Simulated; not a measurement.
## TiRu: levels along high-symmetry lines

```
Ti Ru
1.0
     3.06700    0.00000    0.00000
     0.00000    3.06700    0.00000
     0.00000    0.00000    3.06700
Ti Ru
1 1
Direct
  0.50000 0.50000 0.50000
  0.00000 0.00000 0.00000
```

Atoms are numbered in the order listed.

The cell is COD entry 1527977, as deposited and not checked against the literature; nothing was relaxed.

All numbers below come from DFT, r2SCAN, all-electron LAPW, scalar-relativistic.

Settings: a Γ-centred 13×13×13 k mesh, Fermi–Dirac smearing of 0.08 eV, basis error target 0.5 meV/atom, no spin polarisation.

Points in fractions of the reciprocal vectors of this cell: Γ (0, 0, 0), X (0, 0.5, 0), M (0.5, 0.5, 0), R (0.5, 0.5, 0.5). The path joins them by straight lines in the order Γ–X–M–Γ–R–X–R–M; legs that retrace an earlier one aren't tabulated. Energies are in eV from the Fermi level.

Task: List the levels at M between -5 and 1.5 eV.

Result: -3.34 (×2), 0.55, 1.00, 1.13 (×2).

Task: List the levels at R between -5 and 1.5 eV.

Result: -3.82 (×3), -1.58 (×3), 0.64 (×2).

Task: List the levels at X between -5 and 1.5 eV.

Result: -4.70, -3.57, -3.40, -2.00 (×2), -0.94, -0.74, 0.65 (×2).

Task: What is the band gap?

Result: none: bands cross the Fermi level, a metal.

Run time: the run behind this (2 atoms in its input) took 37 s (wall time) on one thread (processor not recorded). The program was a development build.
